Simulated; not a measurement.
Input and command of a calculation (plane waves; scalar-relativistic PAW potentials unless the input names others):

```yaml
crystal:
  lattice:
    - [4.6760727307, 0.0, 0.0]
    - [-2.3380363654, 4.0495977747, 0.0]
    - [0.0, 0.0, 7.6695659649]
  atoms:
    - { symbol: Cd, position: [0.3333333333, 0.6666666667, 0.0002883331] }
    - { symbol: Cd, position: [0.6666666667, 0.3333333333, 0.5002883331] }
    - { symbol: Te, position: [0.3333333333, 0.6666666667, 0.3747116669] }
    - { symbol: Te, position: [0.6666666667, 0.3333333333, 0.8747116669] }
basis:
  ecutwfc: 420
  ecutrho_ratio: 12
kpoints:
  mp_grid: { grid: [6, 6, 4] }
hamiltonian:
  xc: pbesol
scf:
  occupations: { method: gaussian, width: 0.025 }
  n_extra_bands: 16
output:
  forces: true
  eigenvalues: true
  stress: true
```

```bash
dft run input.yaml --threads 1 --pin off --max-ram 2560MiB --backend cpu --events-out ev --progress --plain --runs-dir out
```

Abridged log:
```
scf.n_extra_bands = 16 over 36 filled bands (N_el = 72.0): the run solves 52 bands
Pseudopotentials: kind: paw
Pseudopotential: Cd, paw, valence charge 20, recommended cutoff 420 eV (normal)
Pseudopotential: Te, paw, valence charge 16, recommended cutoff 420 eV (normal)
Functional definition: PBEsol
Crystal: 4 atoms, lattice volume = 145.233 Å³
Basis set: ecut = 420 eV, 2815 PW (Γ), exchange–correlation on 120×120×180 points (8 copies of the dense FFT grid, shifted against one another)
Bands: 52, of which v1, the nominal top of the filled ones, is band 36 counted from 1 (35 counted from 0)
Symmetry: 12 space group operations
Space group: P63mc (ITA 186), of the structure as read, at distance tolerance 5.3e-5 Å
k-points: 21 of 144 (time reversal used)
Initial density: superposition of atomic densities (neutral atoms: chi_scale 0, normalization atom), corrected by the library's trained network
Initial wavefunctions: pseudopotential atomic-orbital guess
Functional: x = pbesol(κ = 0.804, μ = 0.12345679), c = pbesol(β = 0.046)
SCF iter   1: F=—  HF=-30172.615293 eV  |F-HF|=—  |Δ(HF+E_count)|=         —  Δρ=3.62e-3  dr2=2.42e-2  ethr=1.77e-3  ⟨swp⟩=7.3  Hψ=4820  notcnv=0  defer=96
SCF iter   2: F=—  HF=-30172.607970 eV  |F-HF|=—  |Δ(HF+E_count)|=   7.32e-3  Δρ=1.39e-3  dr2=4.94e-3  ethr=3.37e-5  ⟨swp⟩=2.0  Hψ=1768  notcnv=0  defer=200
SCF iter   3: F=—  HF=-30172.607359 eV  |F-HF|=—  |Δ(HF+E_count)|=   6.11e-4  Δρ=3.59e-4  dr2=2.72e-4  ethr=6.86e-6  ⟨swp⟩=2.0  Hψ=1406  notcnv=0  defer=200
SCF iter   4: F=—  HF=-30172.607484 eV  |F-HF|=—  |Δ(HF+E_count)|=   1.24e-4  Δρ=1.71e-4  dr2=6.28e-5  ethr=3.78e-7  ⟨swp⟩=2.3  Hψ=1547  notcnv=0  defer=200
SCF iter   5: F=—  HF=-30172.607535 eV  |F-HF|=—  |Δ(HF+E_count)|=   5.08e-5  Δρ=4.98e-5  dr2=6.99e-6  ethr=8.72e-8  ⟨swp⟩=2.0  Hψ=1270  notcnv=0  defer=200
SCF iter   6: F=—  HF=-30172.607548 eV  |F-HF|=—  |Δ(HF+E_count)|=   1.38e-5  Δρ=1.57e-5  dr2=4.68e-7  ethr=9.71e-9  ⟨swp⟩=2.0  Hψ=1270  notcnv=0  defer=200
SCF iter   7: F=-30172.607549 eV  HF=-30172.607549 eV  |F-HF|=3.85e-8  |Δ(HF+E_count)|=   9.44e-7  Δρ=3.67e-6  dr2=2.30e-8  ethr=1.39e-10  ⟨swp⟩=13.7  Hψ=6196  notcnv=0
SCF 1 converged in 7 iterations: F = -30172.607549 eV  dr2 = 2.30e-8
SCF converged after 7 iterations
Free energy (F): -30172.607549 eV
Harris-Foulkes:  -30172.607549 eV  (|F-HF|=3.85e-8)
Internal energy: -30172.607549 eV  (E = F + TS)
E sigma→0 (E₀):  -30172.607549 eV
Fermi energy:    6.711754 eV
--- Forces (eV/Å), atoms counted from 1 ---
  atom   1  Cd     0.00000000     0.00000000    -0.00578374
  atom   2  Cd     0.00000000     0.00000000    -0.00578374
  atom   3  Te     0.00000000     0.00000000     0.00577804
  atom   4  Te     0.00000000     0.00000000     0.00577804
--- Stress (GPa, compression-positive) ---
       -2.128343       0.000000       0.000000
        0.000000      -2.128343       0.000000
        0.000000       0.000000      -2.187011
  P = ⅓ Tr σ = -2.1479 GPa (-21.479 kbar)
```

Apart from outputs and the relaxation, which only the reference makes, the input differs from a reference run on usual settings in scf.occupations.width: 0.02 → 0.025; scf.n_extra_bands: not typed → 16; basis.ecutrho_ratio: not typed → 12. The reference, at the same geometry, ended its own course with pressure -2.15 GPa, largest force 0.006 eV/Å, gap on the mesh 0.51 eV. This run converged in 7 SCF iterations with an energy at zero smearing within 0.01 meV/atom of the reference's, pressure -2.15 GPa, largest force 0.006 eV/Å, gap on the mesh 0.51 eV.

Time: 6.2 s on 1 thread of Intel(R) Xeon(R) 6975P-C (Granite Rapids), on a shared host, peak memory 0.66 GiB.